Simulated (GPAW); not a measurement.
## VIr3 in GPAW: convergence with density grid spacing (A)

Crystal: VIr3.

```
Ir V
1.0
     3.81200    0.00000    0.00000
     0.00000    3.81200    0.00000
     0.00000    0.00000    3.81200
Ir V
3 1
Direct
  0.50000 0.50000 0.00000
  0.50000 0.00000 0.50000
  0.00000 0.50000 0.50000
  0.00000 0.00000 0.00000
```

| Property | Result |
| --- | --- |
| Program | GPAW 26.7.0 |
| Task | convergence study |
| Functional | PBE |
| Potentials or basis | GPAW PAW data sets (gpaw-data 1.2.1) |
| Cutoff | 600 eV |
| Basis | pw |
| Grid spacing | 0.24 Å |
| k mesh | 5 × 5 × 5 |
| Occupations | fermi-dirac, width 0.05 eV |
| Spin | collinear spin, ferromagnetic start |
| Starting moments | [0.6, 0.6, 0.6, 2.0] μB |

These are the settings of the first run; the series varies density grid spacing (A), with any setting tied to it.

Hardware: 1 thread of Arm Neoverse V2 (shared host).

```tsv
density grid spacing (A)	energy less the tightest run, at zero smearing (meV/atom)	SCF cycles	CPU time (s)	peak memory (GiB)
0.24	-0.05	16	34	0.18
0.2	0.03	16	40	0.19
0.17	0.01	16	58	0.2
0.15	0.01	16	73	0.23
0.13	0.00	16	92	0.26
0.11	0.00	16	140	0.32
0.09	0.00	16	260	0.54
```

Against the tightest run, the energy stays within 1 meV/atom from 0.24 on. The tightest run that finished is the yardstick and may itself not be fully converged.

The run has no spin-orbit coupling, so splittings on Ir are missing.
